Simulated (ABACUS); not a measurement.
# GaAgS2 (Cc) in ABACUS: reference runs

Aim: a first look at GaAgS2 with PBE, on the cell as given and on a disturbed one.

Program: ABACUS 3.10.1. These are calculated values, not measurements. Logs are shortened: lines on timing, memory, paths and dates and some standing lists are left out, and cuts for length are marked.

## 1. The crystal as given

The structure is monoclinic, space group Cc (No. 9). Conventional cell: a = 8.133 Å, b = 8.134 Å, c = 6.595 Å, α = 90.00°, β = 127.99°, γ = 90.00°. Around Ag (site symmetry 1) lie 4 S at 2.55 to 2.56 Å. Around Ga (site symmetry 1) lie 4 S at 2.29 Å. S (site symmetry 1) has 2 Ga at 2.29 Å and 2 Ag at 2.55 to 2.56 Å as nearest neighbours. S (site symmetry 1) is surrounded by 2 Ga at 2.29 Å and 2 Ag at 2.55 Å.

The cell comes from a database or a generator and needn't be the stable form of this composition.

## 2. Single point, PBE

File INPUT:

```
INPUT_PARAMETERS
suffix              GaAgS2
calculation         scf
basis_type          pw
pseudo_dir          ./
symmetry            1
dft_functional      pbe
ecutwfc             82
pseudo_rcut         10
nspin               1
nbands              53
ks_solver           dav
smearing_method     fd
smearing_sigma      0.00367493
scf_thr             1e-08
scf_nmax            100
mixing_type         broyden
mixing_beta         0.7
cal_force           1
cal_stress          1
out_chg             1
out_pot             2
out_elf             1
```

File STRU:

```
ATOMIC_SPECIES
Ag 107.8682 Ag.upf
Ga 69.7230 Ga.upf
S 32.0600 S.upf

LATTICE_CONSTANT
1.8897261246

LATTICE_VECTORS
4.0664465683 -4.0671056232 0.0000000000
4.0664465683 4.0671056232 0.0000000000
-4.0592258432 0.0000000000 5.1972312823

ATOMIC_POSITIONS
Direct

Ag
0.0
2
0.1181659700 0.8722514400 0.5060386900 1 1 1
0.8722514400 0.1181659700 0.0060386900 1 1 1

Ga
0.0
2
0.6187343100 0.3692767100 0.5062666500 1 1 1
0.3692767100 0.6187343100 0.0062666500 1 1 1

S
0.0
4
0.7039799700 0.9945745200 0.2548551900 1 1 1
0.4960802500 0.2829368300 0.7578384600 1 1 1
0.9945745200 0.7039799700 0.7548551900 1 1 1
0.2829368300 0.4960802500 0.2578384600 1 1 1
```

File KPT:

```
K_POINTS
0
Gamma
5 5 5 0 0 0
```

Potentials or basis: PseudoDojo NC SR 0.4.1 PBE standard, plane waves.

Started as:

```sh
$ OMP_NUM_THREADS=1 mpirun -np 4 abacus > log
```

running log:

```text
ABACUS v3.10.1

               Atomic-orbital Based Ab-initio Computation at UStc

 ------------------------------------------------------------------------------------

 READING GENERAL INFORMATION
                           global_out_dir = OUT.GaAgS2/
                           global_in_card = INPUT
                               pseudo_dir = ./
                              orbital_dir =
                                    DSIZE = 4
                                    GSIZE = 1

 READING UNITCELL INFORMATION
                                    ntype = 3
                  lattice constant (Bohr) = 1.88973
              lattice constant (Angstrom) = 1

 READING ATOM TYPE 1
                               atom label = Ag
                      L=0, number of zeta = 1
                      L=1, number of zeta = 1
                      L=2, number of zeta = 1
             number of atom for this type = 2

 READING ATOM TYPE 2
                               atom label = Ga
                      L=0, number of zeta = 1
                      L=1, number of zeta = 1
                      L=2, number of zeta = 1
             number of atom for this type = 2

 READING ATOM TYPE 3
                               atom label = S
                      L=0, number of zeta = 1
                      L=1, number of zeta = 1
                      L=2, number of zeta = 1
             number of atom for this type = 4

                        TOTAL ATOM NUMBER = 8
DIRECT COORDINATES
    atom                   x                   y                   z     mag                  vx                  vy                  vz
taud_Ag1            0.1181659700        0.8722514400        0.5060386900  0.0000        0.0000000000        0.0000000000        0.0000000000
taud_Ag2            0.8722514400        0.1181659700        0.0060386900  0.0000        0.0000000000        0.0000000000        0.0000000000
taud_Ga1            0.6187343100        0.3692767100        0.5062666500  0.0000        0.0000000000        0.0000000000        0.0000000000
taud_Ga2            0.3692767100        0.6187343100        0.0062666500  0.0000        0.0000000000        0.0000000000        0.0000000000
taud_S1            0.7039799700        0.9945745200        0.2548551900  0.0000        0.0000000000        0.0000000000        0.0000000000
taud_S2            0.4960802500        0.2829368300        0.7578384600  0.0000        0.0000000000        0.0000000000        0.0000000000
taud_S3            0.9945745200        0.7039799700        0.7548551900  0.0000        0.0000000000        0.0000000000        0.0000000000
taud_S4            0.2829368300        0.4960802500        0.2578384600  0.0000        0.0000000000        0.0000000000        0.0000000000

                          Volume (Bohr^3) = 1160.11
                             Volume (A^3) = 171.91

 Lattice vectors: (Cartesian coordinate: in unit of a_0)
             +4.06645            -4.06711                  +0
             +4.06645            +4.06711                  +0
             -4.05923                  +0            +5.19723
 Reciprocal vectors: (Cartesian coordinate: in unit of 2 pi/a_0)
[... 267 lines left out ...]
 SELF-CONSISTENT
 -------------------------------------------
                                 init_chg = atomic

 PW ALGORITHM --------------- ION=   1  ELEC=   1--------------------------------

 Notice: Threshold on eigenvalues was too large.
 hsover_error=0.88 > DRHO=0.360184
 Origin diag ethr = 0.01
 New diag ethr = 0.0004093

 Density error is 0.359965685977
                          Error Threshold = 0.0004093002388
----------------------------------------------------------
     Energy           Rydberg                 eV
----------------------------------------------------------
 E_KohnSham     -1014.4389988128     -13802.1506572697
 E_Harris       -1024.0495167045     -13932.9084613274
 E_Fermi        0.5844581721         7.9519613835
----------------------------------------------------------
[... 75 lines left out ...]
 Density error is 5.79181925716e-09
                          Error Threshold = 1.43828599042e-10
----------------------------------------------------------
     Energy           Rydberg                 eV
----------------------------------------------------------
 E_KohnSham     -1014.5596188392     -13803.7917769217
 E_KS(sigma->0) -1014.5596188151     -13803.7917765936
 E_Harris       -1014.5587647556     -13803.7801565180
 E_band         -64.6581164767       -879.7188060307
 E_one_elec     -556.7922959639      -7575.5478276113
 E_Hartree      324.0818402503       4409.3596457297
 E_xc           -201.9910437554      -2748.2291400404
 E_Ewald        -579.8581193220      -7889.3744543435
 E_entropy(-TS) -0.0000000482        -0.0000006562
 E_descf        0.0000000000         0.0000000000
 E_exx          0.0000000000         0.0000000000
 E_Fermi        0.5950850650         8.0965476790
----------------------------------------------------------

 charge density convergence is achieved
 final etot is -13803.791777 eV
 EFERMI = 8.096547679 eV
The vacuum level is 1.8691389056 eV

 STATE ENERGY(eV) AND OCCUPATIONS    NSPIN == 1
 1/39 kpoint (Cartesian) = 0.0000 0.0000 0.0000 (3640 pws)
       1       -82.9050      0.0160000
       2       -82.9049      0.0160000
       3       -46.4319      0.0160000
       4       -46.4304      0.0160000
       5       -46.3998      0.0160000
       6       -46.3994      0.0160000
[... 320 lines left out ...]
      52        13.4510    1.98582e-48
      53        13.7200    9.15013e-51

[... levels at 33 further k points ...]

------------------------------------------------------------------------------------------
 TOTAL-FORCE (eV/Angstrom)
------------------------------------------------------------------------------------------
                       Ag1        -0.0018551672         0.0020431660         0.0029137621
                       Ag2        -0.0018551672        -0.0020431660         0.0029137621
                       Ga1        -0.0002369044         0.0020086141         0.0021154331
                       Ga2        -0.0002369044        -0.0020086141         0.0021154331
                        S1         0.1477223031        -0.1513506290         0.0011733896
                        S2        -0.1456302315        -0.1381661893        -0.0062025848
                        S3         0.1477223031         0.1513506290         0.0011733896
                        S4        -0.1456302315         0.1381661893        -0.0062025848
------------------------------------------------------------------------------------------

----------------------------------------------------------------
 TOTAL-STRESS (KBAR)
----------------------------------------------------------------
        20.5421613717         0.0000000000         0.0778625194
        -0.0000000000        20.6407221488         0.0000000000
         0.0778625194        -0.0000000000        22.5875950221
----------------------------------------------------------------
 TOTAL-PRESSURE: 21.256826 KBAR

 --------------------------------------------
 !FINAL_ETOT_IS -13803.7917769216928718 eV
 --------------------------------------------
```

Run time: 99 s. Hardware: 4 MPI ranks of Intel Xeon 6975P-C (Granite Rapids), shared host; peak memory 1 GiB.

What came out:

```
Free energy            : -13803.7918 eV
Pressure               : 2.1 GPa
Largest force          : 0.211 eV/Å
Band gap on the k mesh : 1.08 eV, direct
```

Forces in eV/Å, atoms in the order of the input:
```
Ag  -0.002  0.002  0.003
Ag  -0.002 -0.002  0.003
Ga   0.000  0.002  0.002
Ga   0.000 -0.002  0.002
S    0.148 -0.151  0.001
S   -0.146 -0.138 -0.006
S    0.148  0.151  0.001
S   -0.146  0.138 -0.006
```

Levels at points of the mesh, in eV from the valence-band top:
| k point | band 40 | band 41 | band 42 | band 43 | band 44 | band 45 | band 46 | band 47 | band 48 | band 49 |
| --- | --- | --- | --- | --- | --- | --- | --- | --- | --- | --- |
| (0.00, 0.00, 0.00) | -1.79 | -1.63 | -0.28 | -0.28 | 0.00 | 1.08 | 2.82 | 3.47 | 4.66 | 5.00 |

## 3. Single point, PBE (atoms moved at random, drawn with an rms of 0.05 Å)

INPUT is that of step 2.

File STRU:

```
ATOMIC_SPECIES
Ag 107.8682 Ag.upf
Ga 69.7230 Ga.upf
S 32.0600 S.upf

LATTICE_CONSTANT
1.8897261246

LATTICE_VECTORS
4.0664465683 -4.0671056232 0.0000000000
4.0664465683 4.0671056232 0.0000000000
-4.0592258432 0.0000000000 5.1972312823

ATOMIC_POSITIONS
Direct

Ag
0.0
2
0.1237760000 0.8654750000 0.5078680000 1 1 1
0.8712430000 0.1174370000 0.0108140000 1 1 1

Ga
0.0
2
0.6179450000 0.3715360000 0.5102510000 1 1 1
0.3575370000 0.6228780000 0.0046390000 1 1 1

S
0.0
4
0.7073970000 1.0000640000 0.2654650000 1 1 1
0.5010690000 0.2885070000 0.7610360000 1 1 1
1.0025200000 0.7028490000 0.7623160000 1 1 1
0.2847650000 0.4987170000 0.2627060000 1 1 1
```

KPT is that of step 2.

Potentials or basis: PseudoDojo NC SR 0.4.1 PBE standard, plane waves.

Started as:

```sh
$ OMP_NUM_THREADS=1 mpirun -np 4 abacus > log
```

running log:

```text
ABACUS v3.10.1

               Atomic-orbital Based Ab-initio Computation at UStc

 ------------------------------------------------------------------------------------

 READING GENERAL INFORMATION
                           global_out_dir = OUT.GaAgS2/
                           global_in_card = INPUT
                               pseudo_dir = ./
                              orbital_dir =
                                    DSIZE = 4
                                    GSIZE = 1

 READING UNITCELL INFORMATION
                                    ntype = 3
                  lattice constant (Bohr) = 1.88973
              lattice constant (Angstrom) = 1

 READING ATOM TYPE 1
                               atom label = Ag
                      L=0, number of zeta = 1
                      L=1, number of zeta = 1
                      L=2, number of zeta = 1
             number of atom for this type = 2

 READING ATOM TYPE 2
                               atom label = Ga
                      L=0, number of zeta = 1
                      L=1, number of zeta = 1
                      L=2, number of zeta = 1
             number of atom for this type = 2

 READING ATOM TYPE 3
                               atom label = S
                      L=0, number of zeta = 1
                      L=1, number of zeta = 1
[... 403 lines left out ...]
 E_descf        0.0000000000         0.0000000000
 E_exx          0.0000000000         0.0000000000
 E_Fermi        0.5946933571         8.0912182198
----------------------------------------------------------

 charge density convergence is achieved
 final etot is -13803.695096 eV
 EFERMI = 8.0912182198 eV
The vacuum level is 1.8701662897 eV

 STATE ENERGY(eV) AND OCCUPATIONS    NSPIN == 1
 1/63 kpoint (Cartesian) = 0.0000 0.0000 0.0000 (3640 pws)
       1       -82.9105      0.0160000
       2       -82.8855      0.0160000
       3       -46.4378      0.0160000
       4       -46.4115      0.0160000
       5       -46.4097      0.0160000
       6       -46.3992      0.0160000
[... 320 lines left out ...]
      52        13.5984    4.68358e-50
      53        13.8638    2.31939e-52

[... levels at 57 further k points ...]

------------------------------------------------------------------------------------------
 TOTAL-FORCE (eV/Angstrom)
------------------------------------------------------------------------------------------
                       Ag1         0.0717445633         0.1786443674         0.0722001898
                       Ag2         0.0050313565         0.0096031639         0.0166033869
                       Ga1         0.1810630778        -0.0573464366        -0.0300628130
                       Ga2         0.3215332874        -1.0836769403         0.6508569411
                        S1        -0.0618987856        -0.3366582956        -0.2529747961
                        S2        -0.4886455795         0.0654835553         0.2978100161
                        S3         0.1055923072         1.1597177845        -0.5997651477
                        S4        -0.1344202270         0.0642328013        -0.1546677771
------------------------------------------------------------------------------------------

----------------------------------------------------------------
 TOTAL-STRESS (KBAR)
----------------------------------------------------------------
        17.2064444547        -0.3988839716        -5.5471695307
        -0.3988839716        31.7843062815        -8.3647863979
        -5.5471695307        -8.3647863979        26.3228321024
----------------------------------------------------------------
 TOTAL-PRESSURE: 25.104528 KBAR

 --------------------------------------------
 !FINAL_ETOT_IS -13803.6950958787074342 eV
 --------------------------------------------
```

stdout:

```text
ABACUS v3.10.1

               Atomic-orbital Based Ab-initio Computation at UStc

%%%%%%%%%%%%%%%%%%%%%%%%%%%%%%%%%%%%%%%%%%%%%%%%%%%%%%%%%%%%%%%%%%%%%%%%%%%%%%%%%%%%%%%%%%%%%%%%%%%%%%%%%
 Warning: the number of valence electrons in pseudopotential > 11 for Ag: [Kr] 4d10 5s1
[... 37 lines left out ...]
 TOTAL-STRESS (KBAR)
----------------------------------------------------------------
        17.2064444547        -0.3988839716        -5.5471695307
        -0.3988839716        31.7843062815        -8.3647863979
        -5.5471695307        -8.3647863979        26.3228321024
----------------------------------------------------------------
 TOTAL-PRESSURE: 25.104528 KBAR
```

Run time: 2.8 min. Hardware: 4 MPI ranks of Intel Xeon 6975P-C (Granite Rapids), shared host; peak memory 1.4 GiB.

What came out:

- Free energy: -13803.6951 eV
- Pressure: 2.5 GPa
- Largest force: 1.310 eV/Å
- Band gap on the k mesh: 1.13 eV, direct

Forces in eV/Å, atoms in the order of the input:
```
Ag   0.072  0.179  0.072
Ag   0.005  0.010  0.017
Ga   0.181 -0.057 -0.030
Ga   0.322 -1.084  0.651
S   -0.062 -0.337 -0.253
S   -0.489  0.065  0.298
S    0.106  1.160 -0.600
S   -0.134  0.064 -0.155
```
